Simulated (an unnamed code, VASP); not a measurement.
**MgSi: VASP beside the unnamed code**

The input INCAR:

```
PREC = Accurate ; ENCUT = 520
EDIFF = 1E-7 ; ISMEAR = 0
SIGMA = 0.15 ; LREAL = False
LASPH = True ; NELM = 100
ALGO = Fast ; ISIF = 2
LWAVE = False ; LCHARG = False
GGA = PS ; NBANDS = 10
```

KPOINTS

```
Automatic mesh
0
Gamma
  16 16 12
```

POSCAR

```
MgSi
1.0
    2.9083940000      0.0000000000     -0.0436259100
    0.0000000000      2.9083940000      0.0000000000
   -0.0615514050      0.0000000000      4.1034270000
Mg Si
1 1
Direct
    0.0000000000      0.0000000000      0.0000000000
    0.5000000000      0.5000000000      0.5000000000
```

Input for the unnamed code:

```yaml
crystal:
  lattice:
    - [2.908394, 0.0, -0.04362591]
    - [0.0, 2.908394, 0.0]
    - [-0.061551405, 0.0, 4.103427]
  atoms:
    - { symbol: Mg, position: [0.0, 0.0, 0.0] }
    - { symbol: Si, position: [0.5, 0.5, 0.5] }
basis:
  ecutwfc: 420
kpoints:
  mp_grid: { grid: [16, 16, 12] }
hamiltonian:
  xc: pbesol
scf:
  occupations: { method: gaussian, width: 0.15 }
output:
  forces: true
  stress: true
  eigenvalues: true
```

Change from the starting cell: strain -0.0300 x Voigt [0, 0, 0, 0, 1, 0], atoms carried along.

Alike in both runs: task single point; functional PBEsol; k mesh 16 × 16 × 12; occupations gaussian, width 0.15 eV; no spin polarisation.

```csv
,VASP,unnamed code
version,VASP 6.6.1,unnamed code
potentials or method,"VASP PAW PBE potentials, release 64 (Mg, Si)","scalar-relativistic, plane waves, PAW"
plane-wave cutoff (eV),520,420
valence electrons in the cell,6,14
```

VASP gave:

* gap on the k mesh at the Fermi level (eV): none
* pressure (GPa): -1.5
* largest component of the traceless stress (GPa): 1.54

Q: Estimate the unnamed code's values.

A: gap on the k mesh at the Fermi level (eV): none; pressure (GPa): -1.5; largest component of the traceless stress (GPa): 1.52.

A gap of «none» marks a metal or a gap that the smearing closes. The two sets of potentials don't hold the same shells in valence.

Caveats: the PAW data sets were made with another functional, which shifts forces and pressure a little (VASP).

Time and hardware:

- unnamed code: 27 s of wall time on 1 thread of an Arm Neoverse N1, started by `dft run input.yaml --threads 1 --pin off --max-ram 1228MiB --backend cpu --events-out ev --progress --plain --runs-dir out`.

Each time is that of a single run on a host shared with other jobs, which can slow it. A run may also have computed things that aren't shown. The unnamed code was a development build.
